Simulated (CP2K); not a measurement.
## TlCl under changes of volume

One of the cells (28.179 Å³/atom); the others are scaled copies at fixed shape and fractional positions:

```
Tl Cl
1.0
     3.83400    0.00000    0.00000
     0.00000    3.83400    0.00000
     0.00000    0.00000    3.83400
Tl Cl
1 1
Direct
  0.00000 0.00000 0.00000
  0.50000 0.50000 0.50000
```

| Property | Result |
| --- | --- |
| Program | CP2K 2026.2 |
| Functional | PBE |
| Potentials or basis | POTENTIAL_UZH Tl GTH-PBE-q13, Cl GTH-PBE-q7; TZVP-MOLOPT-PBE-GTH basis |
| Density cutoff | 6123 eV |
| k mesh | 7 × 7 × 7 |
| Occupations | fermi-dirac, width 0.05 eV |
| Spin | no spin polarisation |

```tsv
volume (Å³/atom)	energy over the lowest point (meV/atom)	pressure (GPa)	gap on the mesh (eV)
26.488	33.05	3.6	2.42
27.052	21.93	2.8	2.45
27.615	?	?	?
28.179	7.18	1.5	2.50
28.743	3.02	0.9	2.53
29.306	0.69	0.4	2.55
29.870	0.00	0.0	2.58
```

Question: What does the run at 27.615 Å³/atom give?

Answer: Energy over the lowest point 13.40 meV/atom; pressure 2.1 GPa; gap on the mesh 2.47 eV.

Worked out: A Birch-Murnaghan fit of order 3 (a polynomial in V^(-2/3)) to the other rows has its minimum at 29.84 Å³/atom with B0 = V·E''(V) = 22 GPa and B' = 5.0. It gives 13.41 meV/atom at 27.615 Å³/atom, against the run's 13.40, and -dE/dV = 2.1 GPa, against 2.1. A straight line through the other rows of the gap, of slope 1.31 eV per unit of ln V (its deformation potential), gives 2.48 eV, against the run's 2.47.

Energies are extrapolated to zero smearing.

Caveats: spin-orbit coupling is left out, which as a rule narrows the gap of such compounds by several tenths of an eV; an odd mesh through Γ misses points on the zone boundary, where band edges often lie; the basis of atomic orbitals isn't converged, which shifts pressures, moduli and gaps.

Timing: 7 timed runs behind this (PBE single point; inputs of 2 atoms) took 22 to 37 s of wall time each (median 25 s), on one thread of Arm Neoverse V1. Launch command: `OMP_NUM_THREADS=1 cp2k.psmp -i tlcl_eos.inp -o tlcl_eos.out`. The hosts were shared with other jobs, which can slow a run.
